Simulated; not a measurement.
Input and command of a calculation (plane waves; scalar-relativistic PAW potentials unless the input names others):

```yaml
crystal:
  lattice:
    - [5.6298930925, 0.0, 0.0]
    - [-2.8149465462, 4.8756304387, 0.0]
    - [0.0, 0.0, 4.5020149687]
  atoms:
    - { symbol: Ti, position: [0.343883972, 0.171941986, 0.75] }
    - { symbol: Ti, position: [0.828058014, 0.171941986, 0.75] }
    - { symbol: Ti, position: [0.828058014, 0.656116028, 0.75] }
    - { symbol: Ti, position: [0.656116028, 0.828058014, 0.25] }
    - { symbol: Ti, position: [0.171941986, 0.828058014, 0.25] }
    - { symbol: Ti, position: [0.171941986, 0.343883972, 0.25] }
    - { symbol: Si, position: [0.3333333333, 0.6666666667, 0.75] }
    - { symbol: Si, position: [0.6666666667, 0.3333333333, 0.25] }
basis:
  ecutwfc: 500
kpoints:
  mp_grid: { grid: [1, 1, 1] }
hamiltonian:
  xc: r2scan
scf:
  occupations: { method: gaussian, width: 0.1 }
  max_iter: 50
output:
  forces: true
  eigenvalues: true
  stress: true
```

```bash
dft run input.yaml --threads 1 --pin off --max-ram 3072MiB --backend cpu --events-out ev --progress --plain --runs-dir out
```

Abridged log:
```
Pseudopotentials: kind: paw
Pseudopotential: Ti, paw, valence charge 12, recommended cutoff 500 eV (meta_gga)
Pseudopotential: Si, paw, valence charge 4, recommended cutoff 500 eV (meta_gga)
Functional definition: r2SCAN
Crystal: 8 atoms, lattice volume = 123.577 Å³
Basis set: ecut = 500 eV, 3143 PW (Γ), exchange–correlation on 180×180×144 points (64 copies of the dense FFT grid, shifted against one another)
Bands: 48, of which v1, the nominal top of the filled ones, is band 40 counted from 1 (39 counted from 0)
Symmetry: 24 space group operations
Space group: P63/mmc (ITA 194), of the structure as read, at distance tolerance 5.0e-5 Å
k-points: 1
Initial density: superposition of atomic densities (neutral atoms: chi_scale 0, normalization atom), corrected by the library's trained network
Initial wavefunctions: pseudopotential atomic-orbital guess
Functional: x = r2scan, c = r2scan; τ floored in thin density (d = 2e-4 eV/Å³)
SCF iter   1: F=—  HF=-16312.241850 eV  |F-HF|=—  |Δ(HF+E_count)|=         —  Δρ=3.52e-2  dr2=1.68e0  dr2_τ=9.56e-2  ethr=1.77e-3  ⟨swp⟩=6.0  Hψ=199  notcnv=0
SCF iter   2: F=—  HF=-16312.052847 eV  |F-HF|=—  |Δ(HF+E_count)|=   1.89e-1  Δρ=1.45e-2  dr2=2.83e-1  dr2_τ=1.19e-2  ethr=1.77e-3  ⟨swp⟩=4.0  Hψ=109  notcnv=0  defer=1
SCF iter   3: F=—  HF=-16312.001926 eV  |F-HF|=—  |Δ(HF+E_count)|=   5.09e-2  Δρ=5.86e-3  dr2=4.48e-2  dr2_τ=1.55e-3  ethr=3.54e-4  ⟨swp⟩=2.0  Hψ=68  notcnv=0  defer=1
SCF iter   4: F=—  HF=-16312.001010 eV  |F-HF|=—  |Δ(HF+E_count)|=   9.16e-4  Δρ=8.48e-4  dr2=9.98e-4  dr2_τ=4.66e-5  ethr=5.60e-5  ⟨swp⟩=2.0  Hψ=70  notcnv=0  defer=1
SCF iter   5: F=—  HF=-16312.001297 eV  |F-HF|=—  |Δ(HF+E_count)|=   2.88e-4  Δρ=2.02e-4  dr2=4.18e-5  dr2_τ=1.40e-6  ethr=1.25e-6  ⟨swp⟩=2.0  Hψ=63  notcnv=0  defer=1
SCF iter   6: F=—  HF=-16312.001347 eV  |F-HF|=—  |Δ(HF+E_count)|=   4.93e-5  Δρ=4.30e-5  dr2=2.73e-6  dr2_τ=7.73e-8  ethr=5.23e-8  ⟨swp⟩=2.0  Hψ=64  notcnv=0  defer=1
SCF iter   7: F=—  HF=-16312.001348 eV  |F-HF|=—  |Δ(HF+E_count)|=   8.27e-7  Δρ=1.11e-5  dr2=1.25e-7  dr2_τ=1.37e-8  ethr=3.41e-9  ⟨swp⟩=2.0  Hψ=80  notcnv=0  defer=1
SCF iter   8: F=-16312.001347 eV  HF=-16312.001347 eV  |F-HF|=6.17e-10  |Δ(HF+E_count)|=   2.30e-8  Δρ=1.99e-6  dr2=5.05e-9  dr2_τ=1.46e-10  ethr=1.25e-10  ⟨swp⟩=10.0  Hψ=186  notcnv=0
SCF 1 converged in 8 iterations: F = -16312.001347 eV  dr2 = 5.05e-9
SCF converged after 8 iterations
Free energy (F): -16312.001347 eV
Harris-Foulkes:  -16312.001347 eV  (|F-HF|=6.17e-10)
Internal energy: -16312.001347 eV  (E = F + TS)
E sigma→0 (E₀):  -16312.001347 eV
Entropy (-TS):    0.000000 eV ( 0.000 meV/atom)
Fermi energy:    13.795366 eV
--- Forces (eV/Å), atoms counted from 1 ---
  atom   1  Ti     0.70752914     0.40849214     0.00000000
  atom   2  Ti    -0.70752914     0.40849214     0.00000000
  atom   3  Ti     0.00000000    -0.81698428     0.00000000
  atom   4  Ti    -0.70752914    -0.40849214     0.00000000
  atom   5  Ti     0.70752914    -0.40849214     0.00000000
  atom   6  Ti     0.00000000     0.81698428     0.00000000
  atom   7  Si     0.00000000     0.00000000     0.00000000
  atom   8  Si     0.00000000     0.00000000     0.00000000
--- Stress (GPa, compression-positive) ---
       -5.214030       0.000000       0.000000
        0.000000      -5.214030       0.000000
        0.000000       0.000000      -8.271240
  P = ⅓ Tr σ = -6.2331 GPa (-62.331 kbar)
```

Problem. What should be changed?

Solution. The fault is one k-point for a small cell (kpoints.mp_grid.grid: [12, 12, 8] → [1, 1, 1], the first being the value of the sound run). Setting it back cures it. The run converged all the same, with an energy at zero smearing 468 meV/atom below the reference's, pressure -6.23 GPa, largest force 0.817 eV/Å, gap on the mesh 0.80 eV, so convergence alone doesn't show that an input is right. A reference run on usual settings, whose relaxation ended at this geometry, converged, and the end of its own relaxation has pressure -0.01 GPa, largest force 0.002 eV/Å, no gap on the mesh.

It took 4 s on 1 thread of Arm Neoverse V1, on a shared host, peak memory 0.59 GiB.